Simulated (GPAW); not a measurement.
# MgSe (F-43m) in GPAW: convergence with bands over plane waves of the response

Aim: find how far bands over plane waves of the response must go before the results for MgSe settle, at LDA. This setting moves, with any that are tied to it; all else stays.

Everything below comes from runs of GPAW 26.7.0. Logs are shortened: lines on timing, memory, paths and dates and some standing lists are left out, and cuts for length are marked. The log counts tension as positive stress, the text compression.

**1. The crystal as given**

It takes space group F-43m (No. 216, cubic). The conventional cell has a = 5.938 Å, b = 5.938 Å, c = 5.938 Å, α = 90.00°, β = 90.00°, γ = 90.00°. Se (site symmetry -43m) has 4 Mg at 2.57 Å as nearest neighbours. Around Mg (site symmetry -43m) lie 4 Se at 2.57 Å.

The cell comes from a database or a generator and needn't be the stable form of this composition.

**2. With bands over plane waves of the response 0.15**

The input, run.py:

```python
import json
import numpy as np
import spglib
from ase import Atoms
from ase.dft.bandgap import bandgap
from ase.io import read, write
from gpaw import GPAW, PW
from gpaw.response.g0w0 import G0W0

atoms = read('MgSe.cif')
cell, positions, numbers = spglib.find_primitive(
    (atoms.cell[:], atoms.get_scaled_positions(), atoms.numbers), symprec=1e-4)
atoms = Atoms(numbers, cell=cell, scaled_positions=positions, pbc=True)

calc = GPAW(mode=PW(600),
            xc='LDA',
            kpts={'size': (3, 3, 3), 'gamma': True},
            occupations={'name': 'fermi-dirac', 'width': 0.001},
            nbands=16,
            convergence={'density': 1e-06},
            maxiter=150,
            txt='gpaw.txt')
atoms.calc = calc
energy = atoms.get_potential_energy()
calc.write('gs.gpw')
write('result.traj', atoms)
print(f'Energy: {energy:.6f} eV')
print('Fermi level:', round(calc.get_fermi_level(), 4), 'eV')
print(f'Gap: {bandgap(calc)[0]:.4f} eV, direct: {bandgap(calc, direct=True)[0]:.4f} eV')

calc.diagonalize_full_hamiltonian(nbands=27)
calc.write('full.gpw', mode='all')

ibz = calc.get_ibz_k_points()
gap, vbm, cbm = bandgap(calc, output=None)
gap, direct, _ = bandgap(calc, direct=True, output=None)
gamma = int(np.abs(ibz).sum(1).argmin())
kpts = sorted({gamma, vbm[1], cbm[1], direct[1]})
gw = G0W0(calc='full.gpw',
          filename='gw',
          ecut=120,
          ecut_extrapolation=False,
          relbands=(-1, 1),
          kpts=kpts,
          integrate_gamma='WS',
          nbands=23,
          ppa=True)
gw.calculate()
results = {mode: {key: np.asarray(r[key]).tolist() for key in ['f', 'eps', 'vxc', 'exx', 'sigma', 'Z', 'qp', 'sigma_eskn']}
           for mode, r in gw.all_results.items()}
json.dump({'kpts': ibz[kpts].tolist(), 'results': results}, open('gw.json', 'w'))
for mode, r in results.items():
    f, qp = np.array(r['f']), np.array(r['qp'])
    print(mode, 'quasiparticle energies (eV):')
    print(qp.round(3))
    print(mode, 'gap:', round(qp[f < 0.5].min() - qp[f > 0.5].max(), 4), 'eV')
```

The input, MgSe.cif:

```cif
data_MgSe
_cell_length_a 5.93785539
_cell_length_b 5.93785539
_cell_length_c 5.93785539
_cell_angle_alpha 90.00000000
_cell_angle_beta 90.00000000
_cell_angle_gamma 90.00000000
_space_group_name_H-M_alt 'F-43m'
_space_group_name_Hall 'F -4 2 3'
_space_group_IT_number 216
loop_
_space_group_symop_operation_xyz
'x,y,z'
'y,-x,-z'
'-x,-y,z'
'-y,x,-z'
'x,-y,-z'
'y,x,z'
'-x,y,-z'
'-y,-x,z'
'z,x,y'
'-z,y,-x'
'z,-x,-y'
'-z,-y,x'
'-z,x,-y'
'z,y,x'
'-z,-x,y'
'z,-y,-x'
'y,z,x'
'-x,-z,y'
'-y,z,-x'
'x,-z,-y'
'-y,-z,x'
'x,z,y'
'y,-z,-x'
'-x,z,-y'
'x,y+1/2,z+1/2'
'y,-x+1/2,-z+1/2'
'-x,-y+1/2,z+1/2'
'-y,x+1/2,-z+1/2'
'x,-y+1/2,-z+1/2'
'y,x+1/2,z+1/2'
'-x,y+1/2,-z+1/2'
'-y,-x+1/2,z+1/2'
'z,x+1/2,y+1/2'
'-z,y+1/2,-x+1/2'
'z,-x+1/2,-y+1/2'
'-z,-y+1/2,x+1/2'
'-z,x+1/2,-y+1/2'
'z,y+1/2,x+1/2'
'-z,-x+1/2,y+1/2'
'z,-y+1/2,-x+1/2'
'y,z+1/2,x+1/2'
'-x,-z+1/2,y+1/2'
'-y,z+1/2,-x+1/2'
'x,-z+1/2,-y+1/2'
'-y,-z+1/2,x+1/2'
'x,z+1/2,y+1/2'
'y,-z+1/2,-x+1/2'
'-x,z+1/2,-y+1/2'
'x+1/2,y,z+1/2'
'y+1/2,-x,-z+1/2'
'-x+1/2,-y,z+1/2'
'-y+1/2,x,-z+1/2'
'x+1/2,-y,-z+1/2'
'y+1/2,x,z+1/2'
'-x+1/2,y,-z+1/2'
'-y+1/2,-x,z+1/2'
'z+1/2,x,y+1/2'
'-z+1/2,y,-x+1/2'
'z+1/2,-x,-y+1/2'
'-z+1/2,-y,x+1/2'
'-z+1/2,x,-y+1/2'
'z+1/2,y,x+1/2'
'-z+1/2,-x,y+1/2'
'z+1/2,-y,-x+1/2'
'y+1/2,z,x+1/2'
'-x+1/2,-z,y+1/2'
'-y+1/2,z,-x+1/2'
'x+1/2,-z,-y+1/2'
'-y+1/2,-z,x+1/2'
'x+1/2,z,y+1/2'
'y+1/2,-z,-x+1/2'
'-x+1/2,z,-y+1/2'
'x+1/2,y+1/2,z'
'y+1/2,-x+1/2,-z'
'-x+1/2,-y+1/2,z'
'-y+1/2,x+1/2,-z'
'x+1/2,-y+1/2,-z'
'y+1/2,x+1/2,z'
'-x+1/2,y+1/2,-z'
'-y+1/2,-x+1/2,z'
'z+1/2,x+1/2,y'
'-z+1/2,y+1/2,-x'
'z+1/2,-x+1/2,-y'
'-z+1/2,-y+1/2,x'
'-z+1/2,x+1/2,-y'
'z+1/2,y+1/2,x'
'-z+1/2,-x+1/2,y'
'z+1/2,-y+1/2,-x'
'y+1/2,z+1/2,x'
'-x+1/2,-z+1/2,y'
'-y+1/2,z+1/2,-x'
'x+1/2,-z+1/2,-y'
'-y+1/2,-z+1/2,x'
'x+1/2,z+1/2,y'
'y+1/2,-z+1/2,-x'
'-x+1/2,z+1/2,-y'
loop_
_atom_site_label
_atom_site_type_symbol
_atom_site_symmetry_multiplicity
_atom_site_Wyckoff_symbol
_atom_site_fract_x
_atom_site_fract_y
_atom_site_fract_z
_atom_site_occupancy
Se1 Se 4 c 0.2500000000 0.2500000000 0.2500000000 1
Mg1 Mg 4 a 0.0000000000 0.0000000000 0.0000000000 1
```

Potentials or basis: the program's PAW data sets (release 1.2.1) made for this functional, pw.

Run with:

```
> OMP_NUM_THREADS=1 python run.py
```

gpaw.txt:

```text
__  _  _
 | _ |_)|_||  |
 |__||  | ||/\| - 26.7.0

Input parameters:
  mode=PW(ecut=600.0),
  convergence={'density': 1e-06},
  kpts=MonkhorstPack(size=(3, 3, 3), gamma=True),
  maxiter=150,
  nbands=16,
  occupations=Occupations(name='fermi-dirac', width=0.001),
  xc=XC(name='LDA')

Diagonalizing LCAO Hamiltonian
Converting LCAO to pw mode

           Se

       Mg

Atoms  # Å, Bohr magnetons
|   | symbol |        x |        y |        z |    initial magnetic moments |
|---|--------|----------|----------|----------|-----------------------------|
| 0 |     Se | 1.484464 | 1.484464 | 1.484464 | ( 0.0000,  0.0000,  0.0000) |
| 1 |     Mg | 0.000000 | 0.000000 | 0.000000 | ( 0.0000,  0.0000,  0.0000) |

Unit cell  # Å
| periodic |        x |        y |        z |  lengths |    angles |
|----------|----------|----------|----------|----------|-----------|
|      yes | 0.000000 | 2.968928 | 2.968928 | 4.198698 | 60.000000 |
|      yes | 2.968928 | 0.000000 | 2.968928 | 4.198698 | 60.000000 |
|      yes | 2.968928 | 2.968928 | 0.000000 | 4.198698 | 60.000000 |

Number of symmetries: 24
Symmetry operations  # r_c * U_cc + t_c -> r_c
|    | kind |            matrix            |
|----|------|------------------------------|
|  0 |  E   |  1, 0, 0,  0, 1, 0,  0, 0, 1 |
|  1 |  σ   |  1, 0, 0,  0, 0, 1,  0, 1, 0 |
|  2 |  σ   |  1, 0,-1,  0, 1,-1,  0, 0,-1 |
|  3 |  C3  |  1, 0,-1,  0, 0,-1,  0, 1,-1 |
|  4 |  C3  |  1,-1, 0,  0,-1, 1,  0,-1, 0 |
|  5 |  σ   |  1,-1, 0,  0,-1, 0,  0,-1, 1 |
|  6 |  σ   |  0, 1, 0,  1, 0, 0,  0, 0, 1 |
|  7 |  C3  |  0, 1, 0,  0, 0, 1,  1, 0, 0 |
|  8 |  C2  |  0, 1,-1,  1, 0,-1,  0, 0,-1 |
|  9 |  S4  |  0, 1,-1,  0, 0,-1,  1, 0,-1 |
| 10 |  C3  |  0, 0, 1,  1, 0, 0,  0, 1, 0 |
| 11 |  σ   |  0, 0, 1,  0, 1, 0,  1, 0, 0 |
| 12 |  S4  |  0, 0,-1,  1, 0,-1,  0, 1,-1 |
| 13 |  C3  |  0, 0,-1,  0, 1,-1,  1, 0,-1 |
| 14 |  S4  |  0,-1, 1,  1,-1, 0,  0,-1, 0 |
| 15 |  C2  |  0,-1, 1,  0,-1, 0,  1,-1, 0 |
| 16 |  C3  |  0,-1, 0,  1,-1, 0,  0,-1, 1 |
| 17 |  S4  |  0,-1, 0,  0,-1, 1,  1,-1, 0 |
| 18 |  S4  | -1, 1, 0, -1, 0, 1, -1, 0, 0 |
| 19 |  C3  | -1, 1, 0, -1, 0, 0, -1, 0, 1 |
[... 86 lines left out ...]
    |   2p |  6.000 |     -46.725 |    1.085 |
    |   3p |  0.000 |      -1.374 |    1.085 |
    |    d |        |       0.000 |    1.037 |

    Using partial waves for Mg as LCAO basis

Reference energy: -71444.403657  # eV

eigensolver:
  PPCG
  Converge bands: occupied
  niter=2

density mixing:
  MSR1-Mixer
  Pratt-step length: 0.05
  Maximum mixing coefficient: 0.75
  Old densities: 10
  SVD Regularization: 0.005
  Good broyden scale: 1.0
  Trust region scale: 1.0
  Backstep threshold: 4.0
  History deletion threshold: 6.0
  Fourier metric: weight=20.0, sigma=0.015

occupation numbers:
  Fermi-Dirac:
    width: 0.0010  # eV

poisson solver:
  ecut: 4800.0  # eV

xc functional:
  name: None

convergence criteria:
- Maximum integral of absolute [dens]ity change: 1e-06 electrons / valence electron
- Maximum [total energy] change in last 3 cyles: 0.0005 eV / valence electron
- Maximum integral of absolute [eigenst]ate change: 4e-08 eV^2 / valence electron
maximum number of iterations: 150

SCF iterations
|iter     | |      energy | eigst |  dens |
|---------|-|-------------|-------|-------|
|iter:   1| |   -8.761854 | -0.04 |       |
|iter:   2| |   -8.692788 | -2.17 | -1.10 |
|iter:   3| |   -8.397197 | -1.85 | -1.13 |
|iter:   4| |   -8.396260 | -3.40 | -1.77 |
|iter:   5| |   -8.396274c| -4.23 | -2.23 |
|iter:   6| |   -8.396277c| -5.86 | -3.40 |
|iter:   7| |   -8.396278c| -7.03 | -3.82 |
|iter:   8| |   -8.396278c| -7.75c| -4.94 |
|iter:   9| |   -8.396278c| -8.34c| -5.66 |
|iter:  10| |   -8.396278c| -8.90c| -6.19c|

Converged in 10 steps
Energy contributions relative to reference atoms: (reference = -71444.403657)

Energy contributions:
  Kinetic:          10.102868
  Coulomb:          -8.950888
  Zero:             -0.076445
  External:          0.000000
  Xc:               -9.471813
  Entropy:          -0.000000
  Spinorbit:         0.000000
  ----------------------------
  Free energy:      -8.396278
  Extrapolated:     -8.396278

dipole moment: (-11.773007, -11.773007, -11.773007)  # |e|*Ang

Fermi level: 2.582
Eigenvalues  # (at kpt = [0.000, 0.000, 0.000])
| band index |      eig [eV] | occ [0-2] |
|------------|---------------|-----------|
|          0 |       -72.021 |     2.000 |
|          1 |       -39.469 |     2.000 |
|          2 |       -39.469 |     2.000 |
|          3 |       -39.469 |     2.000 |
|          4 |        -9.814 |     2.000 |
|          5 |         1.854 |     2.000 |
[... 8 lines left out ...]
|         14 |        13.250 |     0.000 |
|         15 |        14.179 |     0.000 |

Gap: 2.368 eV
Transition (v -> c):
  (s=0, k=0, n=7, [0.00, 0.00, 0.00]) -> (s=0, k=0, n=8, [0.00, 0.00, 0.00])
No difference between direct/indirect transitions
# Writing to gs.gpw (mode='')

Matrix size: 1807x1807
# Writing to full.gpw (mode='all')
```

Wall time 20 s (1 thread of Intel Xeon at 2.60GHz (Ice Lake), shared host); peak memory 0.43 GiB.

What came out:

| Property | Result |
| --- | --- |
| Free energy | -8.3963 eV |
| Band gap on the k mesh, mean-field level | 2.37 eV, direct |
| Quasiparticle gap | 3.68 eV |
| Least direct quasiparticle gap | 3.68 eV |

**3. With bands over plane waves of the response 0.25**

Changes to run.py since step 2:

```diff
@@ -30,3 +30,3 @@
 
-calc.diagonalize_full_hamiltonian(nbands=27)
+calc.diagonalize_full_hamiltonian(nbands=43)
 calc.write('full.gpw', mode='all')
@@ -45,3 +45,3 @@
           integrate_gamma='WS',
-          nbands=23,
+          nbands=39,
           ppa=True)
```

MgSe.cif is that of step 2.

Potentials or basis: the program's PAW data sets (release 1.2.1) made for this functional, pw.

Run with:

```
> OMP_NUM_THREADS=1 python run.py
```

Run time: 26 s. Hardware: 1 thread of Intel Xeon at 2.60GHz (Ice Lake), shared host; peak memory 0.43 GiB.

Results:

- Free energy: -8.3963 eV
- Band gap on the k mesh, mean-field level: 2.37 eV, direct
- Quasiparticle gap: 3.73 eV
- Least direct quasiparticle gap: 3.73 eV

**4. With bands over plane waves of the response 0.4**

Changes to run.py since step 3:

```diff
@@ -30,3 +30,3 @@
 
-calc.diagonalize_full_hamiltonian(nbands=43)
+calc.diagonalize_full_hamiltonian(nbands=66)
 calc.write('full.gpw', mode='all')
@@ -45,3 +45,3 @@
           integrate_gamma='WS',
-          nbands=39,
+          nbands=62,
           ppa=True)
```

MgSe.cif is that of step 3.

Run with:

```
> OMP_NUM_THREADS=1 python run.py
```

Wall time 27 s (1 thread of Intel Xeon at 2.60GHz (Ice Lake), shared host); peak memory 0.43 GiB.

Results:

* Free energy: -8.3963 eV
* Band gap on the k mesh, mean-field level: 2.37 eV, direct
* Quasiparticle gap: 3.80 eV
* Least direct quasiparticle gap: 3.80 eV

**5. With bands over plane waves of the response 0.6**

Changes to run.py since step 4:

```diff
@@ -30,3 +30,3 @@
 
-calc.diagonalize_full_hamiltonian(nbands=66)
+calc.diagonalize_full_hamiltonian(nbands=97)
 calc.write('full.gpw', mode='all')
@@ -45,3 +45,3 @@
           integrate_gamma='WS',
-          nbands=62,
+          nbands=93,
           ppa=True)
```

MgSe.cif is that of step 4.

Run with:

```
> OMP_NUM_THREADS=1 python run.py
```

Wall time 31 s (1 thread of Intel Xeon at 2.60GHz (Ice Lake), shared host); peak memory 0.43 GiB.

Results:

| Property | Result |
| --- | --- |
| Free energy | -8.3963 eV |
| Band gap on the k mesh, mean-field level | 2.37 eV, direct |
| Quasiparticle gap | 3.85 eV |
| Least direct quasiparticle gap | 3.85 eV |

**6. With bands over plane waves of the response 0.8**

Changes to run.py since step 5:

```diff
@@ -30,3 +30,3 @@
 
-calc.diagonalize_full_hamiltonian(nbands=97)
+calc.diagonalize_full_hamiltonian(nbands=128)
 calc.write('full.gpw', mode='all')
@@ -45,3 +45,3 @@
           integrate_gamma='WS',
-          nbands=93,
+          nbands=124,
           ppa=True)
```

MgSe.cif is that of step 5.

Potentials or basis: the program's PAW data sets (release 1.2.1) made for this functional, pw.

Run with:

```
> OMP_NUM_THREADS=1 python run.py
```

Wall time 33 s (1 thread of Intel Xeon at 2.60GHz (Ice Lake), shared host); peak memory 0.43 GiB.

Results:

| Item | Value |
| --- | --- |
| Free energy | -8.3963 eV |
| Band gap on the k mesh, mean-field level | 2.37 eV, direct |
| Quasiparticle gap | 3.88 eV |
| Least direct quasiparticle gap | 3.88 eV |

**7. With bands over plane waves of the response 1**

Changes to run.py since step 6:

```diff
@@ -30,3 +30,3 @@
 
-calc.diagonalize_full_hamiltonian(nbands=128)
+calc.diagonalize_full_hamiltonian(nbands=160)
 calc.write('full.gpw', mode='all')
@@ -45,3 +45,3 @@
           integrate_gamma='WS',
-          nbands=124,
+          nbands=156,
           ppa=True)
```

MgSe.cif is that of step 6.

Run with:

```
> OMP_NUM_THREADS=1 python run.py
```

Wall time 35 s (1 thread of Intel Xeon at 2.60GHz (Ice Lake), shared host); peak memory 0.43 GiB.

What came out:

```
Free energy                              : -8.3963 eV
Band gap on the k mesh, mean-field level : 2.37 eV, direct
Quasiparticle gap                        : 3.90 eV
Least direct quasiparticle gap           : 3.90 eV
```

**8. With bands over plane waves of the response 1.4**

Changes to run.py since step 7:

```diff
@@ -30,3 +30,3 @@
 
-calc.diagonalize_full_hamiltonian(nbands=160)
+calc.diagonalize_full_hamiltonian(nbands=222)
 calc.write('full.gpw', mode='all')
@@ -45,3 +45,3 @@
           integrate_gamma='WS',
-          nbands=156,
+          nbands=218,
           ppa=True)
```

MgSe.cif is that of step 7.

Run with:

```
> OMP_NUM_THREADS=1 python run.py
```

Run time: 43 s. Hardware: 1 thread of Intel Xeon at 2.60GHz (Ice Lake), shared host; peak memory 0.43 GiB.

Results:

| Quantity | Value |
| --- | --- |
| Free energy | -8.3963 eV |
| Band gap on the k mesh, mean-field level | 2.37 eV, direct |
| Quasiparticle gap | 3.91 eV |
| Least direct quasiparticle gap | 3.91 eV |

**9. The series at a glance**

| bands over plane waves of the response | quasiparticle gap at the points computed (eV) | SCF cycles | CPU time (s) | peak memory (GiB) |
| --- | --- | --- | --- | --- |
| 0.15 | 3.677 | 10 | 20 | 0.43 |
| 0.25 | 3.726 | 10 | 26 | 0.43 |
| 0.4 | 3.798 | 10 | 27 | 0.43 |
| 0.6 | 3.850 | 10 | 31 | 0.43 |
| 0.8 | 3.882 | 10 | 33 | 0.43 |
| 1 | 3.898 | 10 | 35 | 0.43 |
| 1.4 | 3.908 | 10 | 43 | 0.43 |

Against the tightest run, the quasiparticle gap at the points computed stays within 0.05 eV from 0.8 on. The tightest run that finished is the yardstick and may itself not be fully converged.

Caveats: all runs use coarse meshes; the quasiparticle gap is taken among the few k points that were corrected; the k mesh is too small for a converged quasiparticle gap; the long-wavelength limit can be off by a per cent or two.
